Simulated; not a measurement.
# CsI: the cell at several levels of theory

One table from this session's results is given with a row withheld; the runs are named, their logs left out.

Program: an electronic-structure code. PAW datasets, plane waves, zero pressure. Computed at 0 K without zero-point motion; spin polarisation is off.

### The system as given

The symmetry is Fm-3m (No. 225, cubic); conventional cell a = 7.810 Å, 59.55 Å³ an atom. Around Cs lie 6 I at 3.91 Å; around I lie 6 Cs at 3.91 Å.

The structure in full:

```cif
data_structure
_symmetry_space_group_name_H-M 'P 1'
_symmetry_Int_Tables_number 1
_cell_length_a 5.5226
_cell_length_b 5.5226
_cell_length_c 5.5226
_cell_angle_alpha 60.000
_cell_angle_beta 60.000
_cell_angle_gamma 60.000
_cell_volume 119.10
loop_
_atom_site_label
_atom_site_type_symbol
_atom_site_fract_x
_atom_site_fract_y
_atom_site_fract_z
_atom_site_occupancy
Cs1 Cs 0.00000 0.00000 0.00000 1
I1 I 0.50000 0.50000 0.50000 1
```

The first run:

input.yaml

```yaml
crystal:
  lattice:
    - [0.0, 3.905081252, 3.905081252]
    - [3.905081252, 0.0, 3.905081252]
    - [3.905081252, 3.905081252, 0.0]
  atoms:
    - { symbol: Cs, position: [0.0, 0.0, 0.0] }
    - { symbol: I, position: [0.5, 0.5, 0.5] }
kpoints:
  mp_grid: { grid: [6, 6, 6] }
hamiltonian:
  xc: pbe
scf:
  occupations: { method: fermi_dirac, width: 0.02 }
relax:
  f_tol: 0.005
  cell: {}
output:
  write_density: true
  write_potential: true
  elf: true
  volumetric_format: npy
```

Command:

```sh
$ dft run input.yaml --threads 2 --pin off --max-ram 20275MiB --backend cpu --events-out ev --progress --plain --runs-dir out
```

Among the steps run: Relaxation with PBE; Relaxing with r2SCAN; Relaxing with PBEsol; LDA: cell and atoms; Relaxing with HSE06.

One of the session's tables, all rows but one given; the rest of the session is left out.

| level | a (Å) | volume (Å³/atom) |
| --- | --- | --- |
| PBE | 7.855 | 60.575 |
| r2SCAN | ? | ? |
| PBEsol | 7.638 | 55.696 |
| LDA | 7.459 | 51.866 |
| HSE06 | 7.817 | 59.697 |

Estimate the missing values for r2SCAN.

The run gave: a (Å): 7.786; volume (Å³/atom): 58.990. In the column «a (Å)» it lies between PBEsol (7.638) and HSE06 (7.817).

From the start to the first minimum the volume moved by +1.7 %. LDA gives the smallest cell and PBE the largest; they differ by 16.8 % in volume, a mean of 5.3 % in length. The meshes differ: PBE 6×6×6, r2SCAN 6×6×6, PBEsol 6×6×6, LDA 6×6×6, HSE06 4×4×4.

Wall-clock times with 2 atoms in the input: PBE relaxation, 3 s on 2 threads; LDA relaxation, 3.1 s on 2 threads; PBEsol relaxation, 3.3 s on 2 threads; r2SCAN relaxation, 7.2 s on 2 threads; HSE06 relaxation, 61 s on one NVIDIA H100 GPU, with 2 threads. They ran on 2 threads of AMD EPYC 7R13 (Zen 3), plus one NVIDIA H100 GPU for one of the runs. Each time covers all that its run computed. The hosts were shared, and the program was a development build.
